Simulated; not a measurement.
Crystal: Ni.

```
CELL_PARAMETERS angstrom
0.00000 1.73757 1.73757
1.73757 0.00000 1.73757
1.73757 1.73757 0.00000
ATOMIC_POSITIONS crystal
Ni 0.00000 0.00000 0.00000
```

Base run:

```yaml
Program: an electronic-structure code
Functional: RPBE
Potentials_or_basis: all-electron LAPW, scalar-relativistic
Cutoff: 320 eV (chosen from the basis error)
Basis_error_allowed: 0.001 eV/atom
k_mesh: 13 × 13 × 13
Occupations: fermi-dirac, width 0.05 eV
Spin: collinear spin, ferromagnetic start
Starting_moments: "[1.0] μB"
```

Its results: pressure 13.9 GPa; net moment 0.63 μB per cell; site moments Ni +0.66 μB.

Task: After a change of settings the same cell gave: pressure -2.4 GPa; net moment 0.63 μB per cell; site moments Ni +0.65 μB. Which change was it?
A. functional from RPBE to r2SCAN
B. functional from RPBE to LDA
C. functional from RPBE to PBEsol

Result: C.

PBEsol binds more tightly than RPBE, so the same cell stands under less pressure.

Runs at the PBE level aren't shown here.

Timing: 4 timed runs behind this took 7.1 to 16 s of wall time each, on 2 threads of Intel Xeon 6975P-C (Granite Rapids) or Intel Xeon Platinum 8488C (Sapphire Rapids). The hosts were shared, and the program was a development build.
